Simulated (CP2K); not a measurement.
Crystal: MnNi3.

```
Ni Mn
1.0
     3.59300    0.00000    0.00000
     0.00000    3.59300    0.00000
     0.00000    0.00000    3.59300
Ni Mn
3 1
Direct
  0.50000 0.50000 0.00000
  0.50000 0.00000 0.50000
  0.00000 0.50000 0.50000
  0.00000 0.00000 0.00000
```

Base run:

- Program: CP2K 2026.2
- Functional: LDA
- Potentials or basis: GTH_POTENTIALS Ni GTH-PADE-q18, Mn GTH-PADE-q15; DZVP-MOLOPT-SR-GTH basis
- Density cutoff: 8163 eV
- k mesh: 6 × 6 × 6
- Occupations: fermi-dirac, width 0.05 eV
- Spin: collinear spin, zero start
- Starting moments: [0.0, 0.0, 0.0, 0.0] μB

Its results: pressure -29.4 GPa.

Task: The run is repeated on the same cell with these changes: spin from collinear spin, zero start to collinear spin, ferrimagnetic start; moments at the start from [0.0, 0.0, 0.0, 0.0] to [-1.0, 0.5, -1.0, 2.0]. What comes out?

Result: Pressure -19.7 GPa; site moments Ni +0.47; Mn +3.47 μB.

Caveats: the basis of atomic orbitals isn't converged, which shifts pressures, moduli and gaps; the pressure on the cell as given is tens of GPa (some runs).

Timing: of two timed runs behind this (LDA single point; inputs of 4 atoms), the shorter took 3.2 min of wall time and the longer 14 min, on one thread of Arm Neoverse V2. Launch command: `OMP_NUM_THREADS=1 cp2k.psmp -i mnni3_scf.inp -o mnni3_scf.out`. The hosts were shared with other jobs.
